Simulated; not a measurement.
Here is a calculation.

File input:

```
crystal:
  lattice:
    - [-2.753434, 2.753434, 1.590707]
    - [2.753434, -2.753434, 1.590707]
    - [2.753434, 2.753434, -1.590707]
  atoms:
    - { symbol: Ga, position: [0.26644116, 0.76145926, 0.50344903] }
    - { symbol: Sb, position: [0.98355884, 0.98854074, 0.99655097] }
hamiltonian:
  xc: { exchange: pbe, correlation: pbe, exx: { coeff: 0.25, omega: 0.4 } }
  pseudopotentials: { kind: paw }
kpoints:
  mp_grid: { grid: [5, 5, 4] }
scf:
  occupations: { method: fermi_dirac, width: 0.05 }
output:
  forces: true
  stress: true
  eigenvalues: true
```

Task: What does it give for the band gap on the k mesh?

Result: None (metal or under the smearing width).

Task: Predict the largest force.

Result: 0.133 eV/Å.

Task: What does it give for the pressure?

Result: -1.2 GPa.

Stress tensor (GPa, compression positive):
```
-2.86  0.56  0.02
 0.56 -1.52  0.47
 0.02  0.47  0.64
```

Caveat: the k mesh is coarse (spacing up to 0.46 Å⁻¹), so the values aren't converged, least of all with exact exchange; the PAW data sets come from PBE, with cores solved anew for the run's functional, which leaves a small shift of forces and pressure; the thresholds are loose for stress. The run has no spin-orbit coupling, so splittings on Sb are missing.

Time and hardware: the run behind this (2 atoms in its input) needed 42 s (wall time) on one NVIDIA H100 GPU, with 2 threads of AMD EPYC 7R13 (Zen 3). The host was shared, and the program was a development build.
